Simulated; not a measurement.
**K2PdBr4: the gap from level to level**

A database entry relaxed whole under PBEsol at zero pressure (P4/mmm, No. 123):

```
CELL_PARAMETERS angstrom
7.34268 0.00000 0.00000
0.00000 7.34268 0.00000
0.00000 0.00000 4.29566
ATOMIC_POSITIONS crystal
K 0.50000 0.00000 0.50000
K 0.00000 0.50000 0.50000
Pd 0.00000 0.00000 0.00000
Br 0.23421 0.23421 0.00000
Br 0.76579 0.23421 0.00000
Br 0.76579 0.76579 0.00000
Br 0.23421 0.76579 0.00000
```

Its volume is 33.09 Å³ an atom, -2.1 % against the entry's 33.79, a cell as deposited in COD (1975).

Single points on this cell with plane-wave PAW DFT (hybrids 420 eV; fermi-dirac occupations of width 0.020 eV; no moments): HSE06 on a 4×4×6 Γ-centred mesh; PBE0 on a 4×4×6 Γ-centred mesh. A PBEsol run on the same cell placed the band edges, to judge whether these meshes hold them.

Problem. What does each level give for gap and charges?

Solution. The runs give:

| level | gap (eV), or kind | pressure (GPa) | Bader charge of K (e) | Bader charge of Pd (e) | Bader charge of Br (e) |
| --- | --- | --- | --- | --- | --- |
| HSE06 | 2.61 | 1.1 | +0.85 | +0.44 | -0.54 |
| PBE0 | 3.35 | 1.1 | +0.85 | +0.45 | -0.54 |

PBE0 keeps its exact exchange at long range, where HSE06 screens it, and its gap is wider by 0.74 eV on their common mesh.

Caveats: the relaxation kept the start's symmetry; HSE06 is read on its mesh and at the zone's corners, PBE0 on its mesh alone; hybrid pressures are good to a few tenths of a GPa; no spin-orbit coupling, which narrows gaps of heavier elements; pressure is positive in compression.

Cost: 4 timed runs behind this (inputs of 7 atoms) took 11 s to 5.2 min of wall time each, on 2 threads of AMD EPYC 9R45 (Zen 5). Launch command: `dft run input.yaml --threads 2 --pin off --max-ram 5632MiB --backend cpu --events-out ev --progress --plain --runs-dir out`. The hosts were shared, and the program was a development build.
